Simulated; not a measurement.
# CrAgO2 under changes of volume

One of the cells (11.903 Å³/atom); the others are scaled copies at fixed shape and fractional positions:

```
Ag Cr O
1.0
     1.49250    0.86170    6.17000
    -1.49250    0.86170    6.17000
     0.00000   -1.72339    6.17000
Ag Cr O
1 1 2
Direct
  0.00000 0.00000 0.00000
  0.50000 0.50000 0.50000
  0.88810 0.88810 0.88810
  0.11190 0.11190 0.11190
```

```yaml
Program: an electronic-structure code
Functional: PBEsol
Potentials_or_basis: all-electron LAPW, scalar-relativistic
Cutoff: 373 eV (chosen from the basis error)
Basis_error_allowed: 0.002 eV/atom
k_mesh: 10 × 10 × 10
Occupations: fermi-dirac, width 0.05 eV
Spin: collinear spin, ferromagnetic start
Starting_moments: "[0.0, 3.0, 0.0, 0.0] μB"
```

| volume (Å³/atom) | energy over the lowest point (meV/atom) | pressure (GPa) | largest force (eV/Å) |
| --- | --- | --- | --- |
| 11.189 | 12.00 | 8.4 | 0.420 |
| 11.427 | 2.92 | 4.0 | 0.509 |
| 11.665 | 0.00 | 0.0 | 0.592 |
| 11.903 | 2.57 | -3.4 | 0.669 |
| 12.141 | ? | ? | ? |
| 12.379 | 21.84 | -9.3 | 0.807 |
| 12.617 | 37.51 | -11.7 | 0.868 |

Task: What does the run at 12.141 Å³/atom give?

Result: Energy over the lowest point 10.03 meV/atom; pressure -6.5 GPa; largest force 0.741 eV/Å.

Worked out: A Birch-Murnaghan fit of order 3 (a polynomial in V^(-2/3)) to the other rows has its minimum at 11.67 Å³/atom with B0 = V·E''(V) = 181 GPa and B' = 4.7 at fixed shape and positions, which overstates the stiffness. It gives 10.03 meV/atom at 12.141 Å³/atom, against the run's 10.03, and -dE/dV = -6.5 GPa, against -6.5.

Energies are extrapolated to zero smearing.

Caveats: a cell with one magnetic atom can't hold antiferromagnetic order, which such compounds often take.

The runs don't all hold the same shells in valence.

Run times: 7 timed runs behind this (PBEsol single point; inputs of 4 atoms) took 52 to 64 s of wall time each (median 60 s), on 4 threads of Intel Xeon at 2.7 GHz. Launch command: `dft run input.yaml --threads 4 --pin off --max-ram 12288MiB --backend cpu --events-out ev --progress --plain --runs-dir out`. The hosts were shared, and the program was a development build.
